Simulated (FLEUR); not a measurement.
SrC2: band structure with PBEsol

The system is SrC2.

```
CELL_PARAMETERS angstrom
-2.05715 2.05715 3.38300
2.05715 -2.05715 3.38300
2.05715 2.05715 -3.38300
ATOMIC_POSITIONS crystal
Sr 0.00000 0.00000 0.00000
C 0.58800 0.58800 0.00000
C 0.41200 0.41200 0.00000
```

- Program: FLEUR MaX-R8.1 (later development tree)
- Task: band structure
- Functional: PBEsol
- Potentials or basis: all-electron
- Basis: FLAPW
- Kmax: 6.3 1/bohr
- k mesh: 9 × 9 × 9
- Occupations: fermi-dirac, width 0.05 eV
- Spin: no spin polarisation
- Gmax: 20.2 1/bohr
- Muffin-tin radii: Sr 2.14, C 1.04 bohr
- lmax: Sr 10, C 8
- lnonsphr: Sr 10, C 8
- Local orbitals a species: Sr 5, C 3
- Max iterations: 60
- Mixing factor: 0.05
- Mixer: Anderson
- Mixer history: 15
- Density convergence: 1e-05 me/bohr^3

- Band gap on the k mesh: 1.85 eV, indirect (least direct gap 2.62 eV)
- Band gap along the path: 1.81 eV, indirect (least direct gap 2.56 eV)
- Valence electrons inside the program's atomic spheres: Sr 7.11; C 1.14 (radii Sr 2.14, C 1.04 bohr)

Levels at the corners of the path, in eV from the valence-band top:
| point | band 7 | band 8 | band 9 | band 10 | band 11 | band 12 |
| --- | --- | --- | --- | --- | --- | --- |
| Γ | -1.99 | -1.09 | -1.09 | 3.77 | 3.77 | 4.58 |
| X | -2.04 | -1.39 | -0.75 | 1.81 | 6.43 | 7.36 |
| Y | -1.97 | -1.93 | -0.43 | 3.28 | 6.34 | 6.71 |
| S | -2.31 | -1.73 | -0.29 | 5.02 | 5.70 | 6.77 |
| Γ | -1.99 | -1.09 | -1.09 | 3.77 | 3.77 | 4.58 |
| Z | -1.41 | -1.41 | -0.01 | 3.31 | 5.95 | 7.33 |
| S1 | -2.31 | -1.73 | -0.29 | 5.02 | 5.70 | 6.77 |
| N | -2.21 | -1.83 | -0.29 | 5.16 | 6.32 | 6.41 |
| P | -1.80 | -1.80 | -0.10 | 3.58 | 3.58 | 7.70 |
| Y1 | -1.97 | -1.93 | -0.43 | 3.28 | 6.34 | 6.71 |
| Z | -1.41 | -1.41 | -0.01 | 3.31 | 5.95 | 7.33 |
| X | -2.04 | -1.39 | -0.75 | 1.81 | 6.43 | 7.36 |
| P | -1.80 | -1.80 | -0.10 | 3.58 | 3.58 | 7.70 |

Core levels (eV from the Fermi level):
```tsv
atom	levels
1 Sr	1s1/2 -15912.1, 2s1/2 -2147.6, 2p1/2 -1954.1, 2p3/2 -1885.8, 3s1/2 -325.3, 3p1/2 -255.0, 3p3/2 -244.6, 3d3/2 -121.2, 3d5/2 -119.4
2 C	1s1/2 -261.0
3 C	1s1/2 -261.0
```

Wall time 9.8 min on 4 MPI ranks on Arm Neoverse V1, on a shared host.

PBEsol gaps usually lie below the measured ones, often by a third to a half.
